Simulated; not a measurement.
# CuCl2 (I4/mmm): notebook

The runs below take CuCl2 through band structure, with PBEsol.

Program: an electronic-structure code. These are calculated values, not measurements. Logs are shortened: lines on timing, memory, paths and dates and some standing lists are left out, and cuts for length are marked.

### 1 Starting point

It takes space group I4/mmm (No. 139, tetragonal). Conventional cell: a = 4.510 Å, b = 4.510 Å, c = 13.720 Å, α = 90.00°, β = 90.00°, γ = 90.00°. Cu (site symmetry 4/mmm) has 4 Cl at 2.25 Å as nearest neighbours. Around Cl (site symmetry mmm) lie 2 Cu at 2.25 Å.

Measurements of this composition are mostly on another form, of space group No. 12.

### 2 Band structure, PBEsol

input.yaml

```yaml
crystal:
  lattice:
    - [-2.254859, 2.254859, 6.859903]
    - [2.254859, -2.254859, 6.859903]
    - [2.254859, 2.254859, -6.859903]
  atoms:
    - { symbol: Cu, position: [0.0, 0.0, 0.0] }
    - { symbol: Cl, position: [0.0, 0.5, 0.5] }
    - { symbol: Cl, position: [0.5, 0.0, 0.5] }
kpoints:
  mp_grid: { grid: [8, 8, 8] }
  band_path:
    path:
      - [0.0, 0.0, 0.0]
      - [-0.5, 0.5, 0.0]
      - [-0.5, 0.5, -0.0540222707]
      - [-0.2770111353, 0.2770111353, -0.2770111353]
      - [0.0, 0.0, 0.0]
      - [0.5, 0.5, -0.5]
      - [0.2770111353, 0.7229888647, -0.7229888647]
      - [0.0, 0.5, -0.5]
    npoints: 12
scf:
  occupations: { method: fermi_dirac, width: 0.05 }
hamiltonian:
  xc: pbesol
  pseudopotentials: { kind: all_electron, lapw: { basis_error: 0.002 } }
output:
  forces: true
  stress: true
  eigenvalues: true
```

Potentials or basis: all-electron LAPW, scalar-relativistic.

Run with:

```
$ dft run input.yaml --threads 2 --pin off --max-ram 8192MiB --backend cpu --events-out ev --progress --plain --runs-dir out
```

Log:

```text
Warning: RAYON_NUM_THREADS=2 ignored (pool sized by the plan → 2); use --threads N
LAPW: plane waves up to 8.660 Å⁻¹, error target 2.0e-3 eV per atom; small_component_spin mean_spin; Cl in spheres of 1.002 Å, 15 of its electrons in bands, Dirac shells []; Cu in spheres of 1.253 Å, 19 of its electrons in bands, Dirac shells [] (how accurate: hamiltonian.pseudopotentials.lapw.basis_error, Limitations)
Engine: dft, x86_64-unknown-linux-gnu
Pseudopotentials: kind: all_electron
Pseudopotential: Cu, LAPW, valence charge 19, lapw/all_electron/scalar/gaussian/Cu, Koelling and Harmon's equation, gaussian nucleus
Pseudopotential: Cl, LAPW, valence charge 15, lapw/all_electron/scalar/gaussian/Cl, Koelling and Harmon's equation, gaussian nucleus
Functional definition: PBEsol
  exchange = pbesol_x
  correlation = pbesol_c
Crystal: 3 atoms, lattice volume = 139.514 Å³
Basis set: ecut = 285.75531050383506 eV, 1551 PW (Γ), FFT grids on a1+a3, a2+a3, a3, exchange–correlation at level 2
Bands: 30, of which v1, the nominal top of the filled ones, is band 25 counted from 1 (24 counted from 0)
Symmetry: 16 space group operations
Space group: I4/mmm (ITA 139), of the structure as read, at distance tolerance 5.2e-5 Å
k-points: 59 of 512
Non-local potential: Cu, projectors of the file, none
Non-local potential: Cl, projectors of the file, none
Initial density: superposition of atomic densities (chi_scale 0.1, normalization cell, long waves kept (reshape's long-wave potential 0.02 eV rms))
Initial wavefunctions: plane waves of lowest kinetic energy (no species holds an atomic orbital)
Functional: x = pbesol(κ = 0.804, μ = 0.12345679012345678), c = pbesol(β = 0.046)
iter 1 solved again at ethr=7.54e-3 eV; its pass at ethr=1.00e-1 eV (dr2=3.69e0 eV) is discarded
SCF iter   1: F=—  HF=-70079.722144 eV  |F-HF|=—  |Δ(HF+E_count)|=         —  Δρ=3.61e-2  dr2=3.69e0  ethr=7.54e-3  ⟨swp⟩=2.1  Hψ=11786  notcnv=0
preconditioner: auto → LDOS  [metal: Δε(μ)=0.036 eV  Ē_g=10.419 eV  σ=0.050 eV  W_gap=0.18  n_scr=32 (ndim 8)  ℏωp=15.7 eV  f_vac=0.557  D(μ)=2.12/eV (n_scr^D=10)  β→1.0]
iter 2 solved again at ethr=6.46e-4 eV; its pass at ethr=7.54e-3 eV (dr2=3.17e-1 eV) is discarded
SCF iter   2: F=—  HF=-70077.669095 eV  |F-HF|=—  |Δ(HF+E_count)|=    2.05e0  Δρ=1.20e-2  dr2=3.15e-1  ethr=6.46e-4  ⟨swp⟩=2.7  Hψ=9044  notcnv=0
SCF iter   3: F=—  HF=-70077.593939 eV  |F-HF|=—  |Δ(HF+E_count)|=         —  Δρ=7.20e-3  dr2=1.15e-1  ethr=6.44e-4  ⟨swp⟩=3.0  Hψ=5431  notcnv=0  defer=1
the basis was enlarged: its passes take 259.4 KiB over the memory plan, 2 of 2 planned eigensolver slots
SCF iter   4: F=—  HF=-70077.433248 eV  |F-HF|=—  |Δ(HF+E_count)|=   1.61e-1  Δρ=4.71e-3  dr2=5.50e-2  ethr=2.35e-4  ⟨swp⟩=3.0  Hψ=5356  notcnv=0
SCF iter   5: F=—  HF=-70077.410406 eV  |F-HF|=—  |Δ(HF+E_count)|=   2.28e-2  Δρ=1.31e-3  dr2=4.01e-3  ethr=1.12e-4  ⟨swp⟩=3.0  Hψ=5096  notcnv=0
SCF iter   6: F=—  HF=-70077.407686 eV  |F-HF|=—  |Δ(HF+E_count)|=   2.72e-3  Δρ=2.83e-4  dr2=1.75e-4  ethr=8.19e-6  ⟨swp⟩=2.8  Hψ=4980  notcnv=0
SCF iter   7: F=—  HF=-70077.407654 eV  |F-HF|=—  |Δ(HF+E_count)|=   3.14e-5  Δρ=1.67e-4  dr2=7.31e-5  ethr=3.57e-7  ⟨swp⟩=3.0  Hψ=5158  notcnv=0
SCF iter   8: F=—  HF=-70077.407637 eV  |F-HF|=—  |Δ(HF+E_count)|=   1.76e-5  Δρ=8.41e-5  dr2=1.89e-5  ethr=1.49e-7  ⟨swp⟩=2.0  Hψ=4703  notcnv=0
SCF iter   9: F=—  HF=-70077.407631 eV  |F-HF|=—  |Δ(HF+E_count)|=   5.58e-6  Δρ=2.36e-5  dr2=1.46e-6  ethr=3.86e-8  ⟨swp⟩=2.0  Hψ=4703  notcnv=0
SCF iter  10: F=-70077.407631 eV  HF=-70077.407631 eV  |F-HF|=1.93e-8  |Δ(HF+E_count)|=   4.45e-7  Δρ=1.80e-6  dr2=8.35e-9  ethr=2.98e-9  ⟨swp⟩=2.2  Hψ=4713  notcnv=0
SCF 1 converged in 10 iterations: F = -70077.407631 eV  dr2 = 8.35e-9
NSCF: frozen V_eff on 85 k-points
SCF converged after 10 iterations
Free energy (F): -70077.407631 eV
Harris-Foulkes:  -70077.407631 eV  (|F-HF|=1.93e-8)
Internal energy: -70077.391336 eV  (E = F + TS)
E sigma→0 (E₀):  -70077.399483 eV
Entropy (-TS):   -0.016295 eV (-5.432 meV/atom)
Fermi energy:    -1.712721 eV
--- Per-component energies (eV) ---
  E_band       = -4001.789919
  E_kinetic    = 70968.418122
  E_xc         = -3297.436294
  E_electrostatic = -137748.373164  (all electrons and nuclei)
  E_smearing   = -0.016295  (= −TS)
  E_closure    = 0.000000  (closes the sum)
  E_atoms      = -70068.325748  (free atoms, spherical and without spin; not in F)
  Σ components = -70077.407631   (vs F -70077.407631, Δ=0.00e0)
  Basis errors (estimates in eV, not in F): energy 1.0e-3 per atom: plane waves 9.6e-4 (6.1e-4 summed), levels above the bands 2.5e-83, relativity 5.0e-8, radial functions 6.1e-5, core shells 3.8e-10; eigenvalues (radial functions only) 5.7e-6; not estimated: angular momenta, meshes, grids; target (lapw.basis_error) 2.0e-3; muffin-tin radii Cl 1.002 Å, Cu 1.253 Å
--- Forces (eV/Å), atoms counted from 1 ---
  atom   1  Cu     0.00000000     0.00000000     0.00000000
  atom   2  Cl    -0.00000000     0.00000000    -0.00000000
  atom   3  Cl     0.00000000     0.00000000     0.00000000
  max |Σ_I F_I| component: 1.58e-30 eV/Å
--- Stress (GPa, compression-positive) ---
       -1.355142      -0.000000       0.000000
       -0.000000      -1.355142       0.000000
        0.000000       0.000000      -0.009954
  P = ⅓ Tr σ = -0.9067 GPa (-9.067 kbar)
--- Band table (eV; the first three rows and the last of 59) ---
  k-point 0: bands = ["-246.3626", "-246.3626", "-185.7075", "-185.7075", "-185.5238", "-185.5238", "-185.4986", "-185.4986", "-112.9360", "-70.6474", "-70.6474", "-70.1419", "-16.3206", "-15.1673", "-5.5530", "-5.5530", "-4.0509", "-3.6618", "-3.3523", "-3.2505", "-3.2505", "-3.0410", "-2.6840", "-2.3826", "-2.3826", "1.3905", "4.1743", "6.2578", "7.1736", "8.4449"]
  k-point 1: bands = ["-246.3626", "-246.3626", "-185.7075", "-185.7075", "-185.5238", "-185.5238", "-185.4986", "-185.4986", "-112.9360", "-70.6474", "-70.6474", "-70.1419", "-16.2257", "-15.2319", "-5.8993", "-5.6103", "-4.0947", "-3.9572", "-3.4899", "-3.1541", "-3.0771", "-3.0045", "-2.5517", "-2.4893", "-2.0586", "2.0621", "4.4401", "5.8132", "7.5972", "7.8701"]
  k-point 2: bands = ["-246.3626", "-246.3626", "-185.7075", "-185.7075", "-185.5238", "-185.5238", "-185.4986", "-185.4986", "-112.9360", "-70.6474", "-70.6474", "-70.1419", "-15.9794", "-15.3810", "-6.6698", "-5.7713", "-4.7428", "-4.1581", "-3.8487", "-2.8981", "-2.6685", "-2.6020", "-2.5195", "-2.2356", "-1.2849", "3.4804", "4.8223", "5.2444", "7.4199", "8.2417"]
  k-point 58: bands = ["-246.3626", "-246.3626", "-185.7075", "-185.7075", "-185.5238", "-185.5238", "-185.4986", "-185.4986", "-112.9360", "-70.6474", "-70.6474", "-70.1419", "-16.3205", "-15.1673", "-5.5532", "-5.5532", "-4.0684", "-3.6618", "-3.3523", "-3.2503", "-3.2503", "-3.0384", "-2.6814", "-2.3826", "-2.3826", "1.4515", "4.5251", "5.6238", "7.9199", "8.2064"]
```

It took 37 s on 2 threads of Intel Xeon Platinum 8488C (Sapphire Rapids), shared host; peak memory 0.66 GiB.

What came out:

* Free energy: -70077.4076 eV
* Pressure: -0.9 GPa
* Band gap along the path: none (metal or under the smearing width)

Stress tensor (GPa, compression positive):
```
-1.36  0.00  0.00
 0.00 -1.36  0.00
 0.00  0.00 -0.01
```

Levels at the corners of the path, in eV from the Fermi level:
| point | band 21 | band 22 | band 23 | band 24 | band 25 | band 26 | band 27 | band 28 | band 29 | band 30 |
| --- | --- | --- | --- | --- | --- | --- | --- | --- | --- | --- |
| Γ | -1.54 | -1.33 | -0.97 | -0.67 | -0.67 | 3.10 | 5.89 | 7.97 | 8.89 | 10.16 |
| X | -0.79 | -0.31 | -0.30 | 0.23 | 1.97 | 5.28 | 8.21 | 8.41 | 8.44 | 8.51 |
| Y | -0.80 | -0.35 | -0.31 | 0.17 | 1.85 | 5.35 | 7.88 | 8.35 | 8.38 | 8.95 |
| S | -1.53 | -1.38 | -0.57 | -0.41 | -0.34 | 6.45 | 6.45 | 8.07 | 8.40 | 9.21 |
| Γ | -1.54 | -1.33 | -0.97 | -0.67 | -0.67 | 3.10 | 5.89 | 7.97 | 8.89 | 10.16 |
| Z | -1.54 | -1.33 | -0.97 | -0.67 | -0.67 | 3.16 | 6.24 | 7.34 | 9.63 | 9.92 |
| S1 | -1.53 | -1.38 | -0.57 | -0.41 | -0.34 | 6.45 | 6.45 | 8.07 | 8.40 | 9.21 |
| N | -1.53 | -1.38 | -0.57 | -0.40 | -0.33 | 6.48 | 6.54 | 8.13 | 8.19 | 9.85 |

Caveat: an odd number of electrons without spin polarisation forces a metal; a magnetic or distorted state may lie lower; the run has no spin polarisation; semilocal functionals often make such compounds metallic where correlation or magnetic order opens a gap, which also shifts bond lengths.

### 3 Band structure, PBEsol

input.yaml: that of step 2 with these lines changed.

```diff
@@ -26,3 +26,6 @@
   xc: pbesol
-  pseudopotentials: { kind: all_electron, lapw: { basis_error: 0.002 } }
+  pseudopotentials:
+    kind: all_electron
+    lapw: { basis_error: 0.002 }
+    relativity: none
 output:
```

Potentials or basis: all-electron LAPW, non-relativistic.

Run with:

```
$ dft run input.yaml --threads 2 --pin off --max-ram 8192MiB --backend cpu --events-out ev --progress --plain --runs-dir out
```

Log:

```text
Warning: RAYON_NUM_THREADS=2 ignored (pool sized by the plan → 2); use --threads N
LAPW: plane waves up to 8.660 Å⁻¹, error target 2.0e-3 eV per atom; Cl in spheres of 1.002 Å, 15 of its electrons in bands, Dirac shells []; Cu in spheres of 1.253 Å, 19 of its electrons in bands, Dirac shells [] (how accurate: hamiltonian.pseudopotentials.lapw.basis_error, Limitations)
Engine: dft, x86_64-unknown-linux-gnu
Pseudopotentials: kind: all_electron
Pseudopotential: Cu, LAPW, valence charge 19, lapw/all_electron/none/Cu, Schrödinger's equation, point nucleus
Pseudopotential: Cl, LAPW, valence charge 15, lapw/all_electron/none/Cl, Schrödinger's equation, point nucleus
Functional definition: PBEsol
  exchange = pbesol_x
  correlation = pbesol_c
Crystal: 3 atoms, lattice volume = 139.514 Å³
Basis set: ecut = 285.7572574056559 eV, 1551 PW (Γ), FFT grids on a1+a3, a2+a3, a3, exchange–correlation at level 2
[... 29 lines left out ...]
E sigma→0 (E₀):  -69602.454118 eV
Entropy (-TS):   -0.015356 eV (-5.119 meV/atom)
Fermi energy:    -1.708489 eV
--- Per-component energies (eV) ---
  E_band       = -3979.270138
  E_kinetic    = 69528.589929
  E_xc         = -3274.523645
  E_electrostatic = -135856.512724  (all electrons and nuclei)
  E_smearing   = -0.015356  (= −TS)
  E_closure    = 0.000000  (closes the sum)
  E_atoms      = -69593.458792  (free atoms, spherical and without spin; not in F)
  Σ components = -69602.461796   (vs F -69602.461796, Δ=0.00e0)
  Basis errors (estimates in eV, not in F): energy 1.0e-3 per atom: plane waves 9.6e-4 (6.1e-4 summed), levels above the bands 1.1e-83, relativity 0.0e0, radial functions 5.8e-5, core shells 3.6e-10; eigenvalues (radial functions only) 5.7e-6; not estimated: angular momenta, meshes, grids; target (lapw.basis_error) 2.0e-3; muffin-tin radii Cl 1.002 Å, Cu 1.253 Å
--- Forces (eV/Å), atoms counted from 1 ---
  atom   1  Cu    -0.00000000    -0.00000000     0.00000000
  atom   2  Cl    -0.00000000     0.00000000     0.00000000
  atom   3  Cl     0.00000000    -0.00000000    -0.00000000
  max |Σ_I F_I| component: 2.37e-30 eV/Å
--- Stress (GPa, compression-positive) ---
       -0.812424       0.000000       0.000000
        0.000000      -0.812424       0.000000
        0.000000       0.000000      -0.010069
  P = ⅓ Tr σ = -0.5450 GPa (-5.450 kbar)
--- Band table (eV; the first three rows and the last of 59) ---
  k-point 0: bands = ["-244.6307", "-244.6307", "-185.6332", "-185.6332", "-185.4566", "-185.4566", "-185.4298", "-185.4298", "-109.0964", "-69.5214", "-69.5214", "-69.0376", "-16.1331", "-14.9731", "-5.5130", "-5.5130", "-4.0359", "-3.7323", "-3.4184", "-3.3371", "-3.3371", "-3.1319", "-2.6725", "-2.3656", "-2.3656", "1.7259", "4.2234", "6.3043", "7.2116", "8.4330"]
  k-point 1: bands = ["-244.6307", "-244.6307", "-185.6332", "-185.6332", "-185.4566", "-185.4566", "-185.4298", "-185.4298", "-109.0964", "-69.5214", "-69.5214", "-69.0376", "-16.0378", "-15.0383", "-5.8435", "-5.5875", "-4.0954", "-4.0006", "-3.5498", "-3.1902", "-3.1489", "-3.0884", "-2.5556", "-2.5055", "-2.0566", "2.3532", "4.4955", "5.8616", "7.6319", "7.8688"]
  k-point 2: bands = ["-244.6307", "-244.6307", "-185.6332", "-185.6332", "-185.4566", "-185.4566", "-185.4297", "-185.4297", "-109.0964", "-69.5214", "-69.5214", "-69.0376", "-15.7906", "-15.1886", "-6.5814", "-5.7736", "-4.7563", "-4.1769", "-3.8905", "-2.9742", "-2.7246", "-2.6433", "-2.5185", "-2.2723", "-1.3033", "3.6883", "4.8723", "5.3240", "7.4219", "8.2646"]
  k-point 58: bands = ["-244.6307", "-244.6307", "-185.6332", "-185.6332", "-185.4566", "-185.4566", "-185.4298", "-185.4297", "-109.0964", "-69.5214", "-69.5214", "-69.0376", "-16.1330", "-14.9731", "-5.5133", "-5.5133", "-4.0534", "-3.7323", "-3.4184", "-3.3370", "-3.3370", "-3.1293", "-2.6698", "-2.3656", "-2.3656", "1.8077", "4.5352", "5.6620", "7.9525", "8.2892"]
```

bands.tsv:

```text
# k_distance	band_0	band_1	band_2	band_3	band_4	band_5	band_6	band_7	band_8	band_9	band_10	band_11	band_12	band_13	band_14	band_15	band_16	band_17	band_18	band_19	band_20	band_21	band_22	band_23	band_24	band_25	band_26	band_27	band_28	band_29
# fermi_ev = -1.708489
[... 95 lines left out ...]
3.785152	-242.922236	-242.922236	-183.924735	-183.924735	-183.748129	-183.748126	-183.721262	-183.721261	-107.387903	-67.812927	-67.812870	-67.329097	-13.883543	-13.713342	-4.973051	-3.344784	-2.792787	-2.561600	-1.695807	-1.644632	-1.623326	-1.466028	-0.559041	-0.443640	-0.385215	6.516109	6.674424	8.140733	8.268588	9.873276
3.805238	-242.922236	-242.922236	-183.924736	-183.924735	-183.748129	-183.748126	-183.721261	-183.721261	-107.387903	-67.812927	-67.812870	-67.329097	-13.883130	-13.713736	-4.973226	-3.344582	-2.793038	-2.561632	-1.695796	-1.644685	-1.623321	-1.466035	-0.559003	-0.443607	-0.385115	6.516535	6.674283	8.143744	8.264623	9.896099
```

Wall time 35 s (2 threads of Intel Xeon Platinum 8488C (Sapphire Rapids), shared host); peak memory 0.67 GiB.

Results:

```yaml
Free_energy: -69602.4618 eV
Pressure: -0.5 GPa
Band_gap_along_the_path: none (metal or under the smearing width)
```

Stress tensor (GPa, compression positive):
```
-0.81  0.00  0.00
 0.00 -0.81  0.00
 0.00  0.00 -0.01
```

Levels at the corners of the path, in eV from the Fermi level:
```csv
point,band 21,band 22,band 23,band 24,band 25,band 26,band 27,band 28,band 29,band 30
Γ,-1.63,-1.42,-0.96,-0.66,-0.66,3.43,5.93,8.01,8.92,10.14
X,-0.85,-0.36,-0.36,0.24,1.92,5.33,8.28,8.41,8.55,8.59
Y,-0.86,-0.40,-0.37,0.18,1.80,5.40,8.01,8.38,8.42,9.01
S,-1.62,-1.46,-0.56,-0.45,-0.40,6.49,6.61,8.10,8.42,9.27
Γ,-1.63,-1.42,-0.96,-0.66,-0.66,3.43,5.93,8.01,8.92,10.14
Z,-1.63,-1.42,-0.96,-0.66,-0.66,3.52,6.24,7.37,9.66,10.00
S1,-1.62,-1.46,-0.56,-0.45,-0.40,6.49,6.61,8.10,8.42,9.27
N,-1.62,-1.47,-0.56,-0.44,-0.39,6.52,6.67,8.14,8.26,9.90
```

Caveat: an odd number of electrons without spin polarisation forces a metal; a magnetic or distorted state may lie lower; the run has no spin polarisation; semilocal functionals often make such compounds metallic where correlation or magnetic order opens a gap, which also shifts bond lengths.

[end of part 1 of 2]
